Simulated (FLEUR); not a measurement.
# ZrMoC2 (R-3m) in FLEUR: a series of runs, part 2 of 2

FLEUR MaX-R8.1 (later development tree). Earlier steps stand in the parts before.

**5. Single point, PBEsol+U**

Changes to inp.xml since step 4:

```diff
@@ -44,3 +44,3 @@
          <energyParameters s="5" p="5" d="4" f="4"/>
-         <ldaU l="2" U="3" J="0.0" l_amf="F"/>
+         <ldaU l="2" U="4" J="0.0" l_amf="F"/>
          <lo type="SCLO" l="0" n="4" eDeriv="0"/>
```

crystal.txt reads:

```
ZrMoC2
&input cartesian=F /
1.6007210473  0.9241767275  5.2523521677
-1.6007210473  0.9241767275  5.2523521677
0.0000000000  -1.8483534551  5.2523521677
1.8897261246
1.0 1.0 1.0

4
42 0.0000000000  0.0000000000  0.0000000000
40 0.5000000000  0.5000000000  0.5000000000
6 0.7443590000  0.7443590000  0.7443590000
6 0.2556410000  0.2556410000  0.2556410000

&kpt div1=8 div2=8 div3=8 gamma=T /
```

Potentials or basis: all-electron, FLAPW.

The run is started by

```sh
$ inpgen -f crystal.txt -profile fastHighL
$ # inp.xml edited to the form shown
$ fleur_MPI
```

The program printed:

```text
Welcome to FLEUR        (www.flapw.de)
      MaX-Release 8.1          (www.max-centre.eu)

 ========== k-point set info ==========
 Selected k-point list: default-1
 k-point list type: mesh
 8 x 8 x 8
 Number of k points: 65

 ------------Calculation Setup---------------------------
 Number of MPI-tasks      :            1
 Number of PE/node        :            1
 Number of OMP-threads    :            1
 Most efficient MPI parallelization for:
           1           5          13          65
 Additional eigenvalue parallelization possible
 Number of basis functions:          732
 Approximate size of matrices (H+S) per k-point:         0.008 GB
 --------------------------------------------------------
[... 15 lines left out ...]
Nuclear radius smaller than smallest radial mesh point for atom type 3 -- skipping its isomer shift
 Iteration:     5   Distance:      19.45784172 me/bohr^3
Nuclear radius smaller than smallest radial mesh point for atom type 3 -- skipping its core isomer shift
Nuclear radius smaller than smallest radial mesh point for atom type 3 -- skipping its isomer shift
 Iteration:     6   Distance:       5.88854894 me/bohr^3
Nuclear radius smaller than smallest radial mesh point for atom type 3 -- skipping its core isomer shift
[... 36 lines left out ...]
Nuclear radius smaller than smallest radial mesh point for atom type 3 -- skipping its isomer shift
 Iteration:    19   Distance:       0.00178302 me/bohr^3
Nuclear radius smaller than smallest radial mesh point for atom type 3 -- skipping its core isomer shift
Nuclear radius smaller than smallest radial mesh point for atom type 3 -- skipping its isomer shift
 Iteration:    20   Distance:       0.00129272 me/bohr^3
Nuclear radius smaller than smallest radial mesh point for atom type 3 -- skipping its core isomer shift
Nuclear radius smaller than smallest radial mesh point for atom type 3 -- skipping its isomer shift
 Iteration:    21   Distance:       0.00025829 me/bohr^3
Nuclear radius smaller than smallest radial mesh point for atom type 3 -- skipping its core isomer shift
Nuclear radius smaller than smallest radial mesh point for atom type 3 -- skipping its isomer shift
 Iteration:    22   Distance:       0.00024553 me/bohr^3
Nuclear radius smaller than smallest radial mesh point for atom type 3 -- skipping its core isomer shift
Nuclear radius smaller than smallest radial mesh point for atom type 3 -- skipping its isomer shift
 Iteration:    23   Distance:       0.00004830 me/bohr^3

 ********************************************************************
 Run finished successfully
 Stop message:
   all done
 ********************************************************************
```

out.xml (last iteration):

```text
<iteration numberForCurrentRun="   23" overallNumber="   23">
         <energyParameters units="Htr">
            <atomicEP atomType="1" spin="1" branch="5s" branchLowest="-1.70" branchHighest="2.81" value="0.2892921523"/>
            <atomicEP atomType="1" spin="1" branch="5p" branchLowest="-0.68" branchHighest="3.55" value="0.4023331379"/>
            <atomicEP atomType="1" spin="1" branch="4d" branchLowest="-7.52" branchHighest="0.91" value="0.4114236244"/>
[... 157 lines left out ...]
            </densityMatrixFor>
         </ldaUDensityMatrix>
         <ldaUDensityMatrixConvergence>
            <distance spin="1" distance="0.000005"/>
         </ldaUDensityMatrixConvergence>
         <densityConvergence units="me/bohr^3">
            <chargeDensity spin="1" distance="0.0000483044"/>
         </densityConvergence>
      </iteration>
```

Run time: 5.4 min. Hardware: 1 thread of Arm Neoverse V2, shared host; peak memory 0.12 GiB.

What came out:

```yaml
Free_energy: -210083.6762 eV
Band_gap_on_the_k_mesh: none (metal or under the smearing width)
Valence_electrons_inside_the_program's_atomic_spheres: Mo 11.59; Zr 9.96; C 2.41 (radii Mo 2.33, Zr 2.51, C 1.51 bohr)
```

Levels at points of the mesh, in eV from the Fermi level:
```tsv
k point	band 14	band 15	band 16	band 17	band 18	band 19	band 20	band 21
(0.00, 0.00, 0.00)	-1.34	-1.34	-1.05	-0.08	-0.08	-0.07	0.67	0.67
(0.00, 0.00, 0.50)	-4.05	-3.99	-3.03	-0.56	0.37	1.06	1.89	4.65
(0.00, 0.50, 0.50)	-3.71	-3.68	-1.26	-1.17	0.98	1.56	2.34	2.77
(0.50, 0.50, 0.50)	-3.92	-2.64	-2.64	-0.79	-0.79	0.96	1.59	1.76
```

Eigenvalues of the final occupation matrices:
```
       site  spin  trace               eigenvalues
atom type 1     1   3.16  0.57 0.57 0.62 0.70 0.70
```

Core levels (eV from the Fermi level):
| atom | levels |
| --- | --- |
| 1 Mo | 1s1/2 -19799.3, 2s1/2 -2795.0, 2p1/2 -2571.6, 2p3/2 -2465.1, 3s1/2 -474.4, 3p1/2 -389.4, 3p3/2 -371.8, 3d3/2 -221.5, 3d5/2 -218.2 |
| 2 Zr | 1s1/2 -17799.5, 2s1/2 -2460.9, 2p1/2 -2252.6, 2p3/2 -2166.9, 3s1/2 -398.1, 3p1/2 -320.6, 3p3/2 -306.9, 3d3/2 -170.1, 3d5/2 -167.7 |
| 3 C | 1s1/2 -264.4 |
| 4 C | 1s1/2 -264.4 |

Caveat: U without spin polarisation on a metal has little footing; the U is typed as a test and isn't derived for this compound.

**6. Overview**

| U | gap on the mesh (eV) |
| --- | --- |
| Mo d U = 0.0 eV | none |
| Mo d U = 2 eV | none |
| Mo d U = 3 eV | none |
| Mo d U = 4 eV | none |

Alike in all rows: task single point; level PBEsol+U; potentials or basis all-electron, FLAPW; no spin polarisation; cell as given; k mesh 8 × 8 × 8; smearing fermi-dirac 0.05 eV; kmax 4.77 1/bohr.

Every run on the cell as given and a fine mesh finds a metal.

Caveats: U without spin polarisation on a metal has little footing; the U is typed as a test and isn't derived for this compound.

Compare energies only between runs with the same functional and basis.
